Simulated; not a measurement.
Runs of the program on LuNiC2. The structure is orthorhombic, space group Amm2 (No. 38). Conventional cell: a = 3.448 Å, b = 4.457 Å, c = 5.914 Å, α = 90.00°, β = 90.00°, γ = 90.00°. Lu (site symmetry mm2) is surrounded by 8 C at 2.56 to 2.60 Å and 6 Ni at 2.88 to 2.89 Å. Ni (site symmetry mm2) has 4 C at 1.91 to 1.96 Å as nearest neighbours. C (site symmetry m) has 1 C at 1.37 Å as nearest neighbours. The cell is a database's computed one.

```csv
task,level,spin,k mesh,cutoff (eV),smearing,points for each segment of the path,gap on the mesh (eV),pressure (GPa),moment (μB),largest force (eV/Å)
single point,PBE,"collinear, ferromagnetic start",8 × 8 × 8,420,gaussian 0.021 eV,-,none,4.3,0.00,0.08
single point,PBE,"collinear, ferromagnetic start",8 × 8 × 8,420,gaussian 0.018 eV,-,none,4.3,0.00,0.08
single point,PBE,"collinear, ferromagnetic start",8 × 8 × 8,420,gaussian 0.014 eV,-,none,4.3,0.00,0.07
single point,PBE,"collinear, ferromagnetic start",8 × 8 × 8,420,gaussian 0.016 eV,-,none,4.3,0.00,0.07
single point,PBE,"collinear, ferromagnetic start",8 × 8 × 8,420,gaussian 0.015 eV,-,none,4.3,0.00,0.07
single point,PBE,"collinear, ferromagnetic start",8 × 8 × 8,420,gaussian 0.017 eV,-,none,4.3,0.00,0.07
band structure,r2SCAN,"non-collinear, ferromagnetic start, SOC",6 × 6 × 6,500,fermi-dirac 0.05 eV,14,none,(a),0.00,0.11
band structure,r2SCAN,"collinear, ferromagnetic start",8 × 8 × 8,500,fermi-dirac 0.05 eV,14,none,0.7,0.00,0.09
single point,PBE,"collinear, ferromagnetic start",8 × 8 × 8,420,gaussian 0.019 eV,-,none,4.3,0.00,0.08
single point,PBE,"collinear, ferromagnetic start",8 × 8 × 8,420,gaussian 0.02 eV,-,none,4.3,0.00,0.08
single point,PBE,"collinear, ferromagnetic start",8 × 8 × 8,420,gaussian 0.013 eV,-,none,4.3,0.00,0.07
single point,PBE,"collinear, ferromagnetic start",8 × 8 × 8,420,gaussian 0.022 eV,-,none,4.3,0.00,0.08
```

Alike in all rows: potentials or basis built-in PAW; cell as given.

Problem. Fill in the values left out.

Solution. (a) 0.4.

Caveats: the starting moments weren't kept; spin-orbit coupling is left out, which moves the levels of the heavy elements (some runs); the magnetic or orbital state may not be the lowest (some runs); the PAW data sets come from PBE, with cores solved anew for the run's functional, which leaves a small shift of forces and pressure (some runs).

A k mesh can miss the band edges, and rows without SOC leave out spin-orbit coupling on Lu.

A gap of «none» marks a metal or a gap under the smearing width.

Wall-clock times with 4 atoms in the input: PBE single point (10 runs), 8.2 to 10 s each; r2SCAN band structure, 45 s; r2SCAN band structure with spin-orbit coupling, 89 s. They ran on 2 threads of AMD EPYC 9R45 (Zen 5). Launch command: `dft run input.yaml --threads 2 --pin off --max-ram 5632MiB --backend cpu --events-out ev --progress --plain --runs-dir out`. The times give a sense of scale, and aren't a controlled comparison. The hosts were shared, and the program was a development build.
